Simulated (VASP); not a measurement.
Wanted: the native input for a VASP 6.6.1 run.

| Item | Value |
| --- | --- |
| Task | single point |
| Functional | PBE |
| Potentials or basis | VASP PAW PBE potentials, release 64 (Te_GW, Sr_sv_GW) |
| Cutoff | 450 eV |
| k mesh | 4 × 4 × 4 |
| Occupations | gaussian, width 0.02 eV |
| Spin | no spin polarisation |
| Further INCAR settings | ALGO = Normal; EDIFF = 1e-06 |

The structure of SrTe lies in POSCAR:

```
SrTe
1.0
    4.0879160000      0.0000000000      0.0000000000
    0.0000000000      4.0879160000      0.0000000000
    0.0000000000      0.0000000000      4.0879160000
Te Sr
1 1
Direct
    0.5000000000      0.5000000000      0.5000000000
    0.0000000000      0.0000000000      0.0000000000
```

The cell comes from a database or a generator and needn't be the stable form of this composition.

One way to write it, as run:

INCAR

```
  ALGO = Normal
  EDIFF = 1E-6
  ENCUT = 450
  GGA = PE
  ISIF = 2
  ISMEAR = 0
  LASPH = True
  LCHARG = False
  LREAL = False
  LWAVE = False
  NELM = 80
  PREC = Accurate
  SIGMA = 0.02
```

KPOINTS

```
k-points
0
Gamma
  4 4 4
```

Potentials or basis: VASP PAW PBE potentials, release 64 (Te_GW, Sr_sv_GW).

The run is started by

```console
$ cat potpaw_PBE.64/Te_GW/POTCAR potpaw_PBE.64/Sr_sv_GW/POTCAR > POTCAR
$ mpirun -np 1 vasp_std > vasp.out
```

It gave:

The pressure is 0.2 GPa and the band gap on the k mesh is 0.45 eV, direct.

Caveat: spin-orbit coupling is left out, which moves the levels of the heavy elements.

Run time: 4.8 s on 1 thread of Intel(R) Xeon(R) 6975P-C (Granite Rapids) (shared host), peak memory 0.16 GiB.
